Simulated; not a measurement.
## Two-dimensional strain map in AlGaN2

Theory: DFT r2SCAN, scalar-relativistic, plane waves, PAW. Settings: plane waves to 500 eV, k-mesh 12×12×6 (Γ-centred), Gaussian smearing 0.05 eV. No spin polarisation. Energies are free energies at this smearing, counted from the undisturbed cell; pressure is positive in compression.

Reference structure (as given, not relaxed at this level; it stands at -0.4 GPa, and it needn't be the usual structure):

```yaml
crystal:
  lattice:
    - [3.14528, 0.00000, 0.00000]
    - [-1.57264, 2.72389, 0.00000]
    - [0.00000, 0.00000, 5.09689]
  atoms:
    - { symbol: Al, position: [0.00000, 0.00000, 0.99926] }
    - { symbol: Ga, position: [0.66667, 0.33333, 0.49717] }
    - { symbol: N, position: [0.66667, 0.33333, 0.11180] }
    - { symbol: N, position: [0.00000, 0.00000, 0.62816] }
```

The cell is strained by p along both x and y and by q along z, fractional coordinates fixed. Points are written (p, q).

p was sampled at -0.050, -0.025, 0.000, 0.025, 0.050 and q at -0.050, -0.025, 0.000, 0.025, 0.050.

Problem. Where on the computed points is the energy highest, and how high?

Solution. At (-0.050, -0.050): 178.1 meV/atom.

Problem. Away from (0, 0), which computed point is lowest?

Solution. (0.000, 0.025): 9.9 meV/atom.

The map, in meV/atom:

| p \ q | -0.050 | -0.025 | 0.000 | 0.025 | 0.050 |
| --- | --- | --- | --- | --- | --- |
| -0.050 | 178.1 | 129.0 | 105.9 | 104.0 | 119.4 |
| -0.025 | 81.5 | 40.0 | 23.8 | 28.1 | 49.3 |
| 0.000 | 44.8 | 10.1 | 0.0 | 9.9 | 36.1 |
| 0.025 | 56.3 | 27.9 | 23.3 | 38.1 | 68.7 |
| 0.050 | 106.1 | 83.5 | 84.1 | 103.4 | 137.9 |

Run times: 25 of the runs behind this (r2SCAN single point; inputs of 4 atoms) took 22 to 41 s of wall time each (median 28 s), on one thread of Arm Neoverse V2 or Intel Xeon at 2.5 GHz (Skylake/Cascade Lake). Launch command: `dft run input.yaml --threads 1 --pin off --max-ram 2560MiB --backend cpu --events-out ev --progress --plain --runs-dir out`. The hosts were shared with other jobs. The program was a development build.
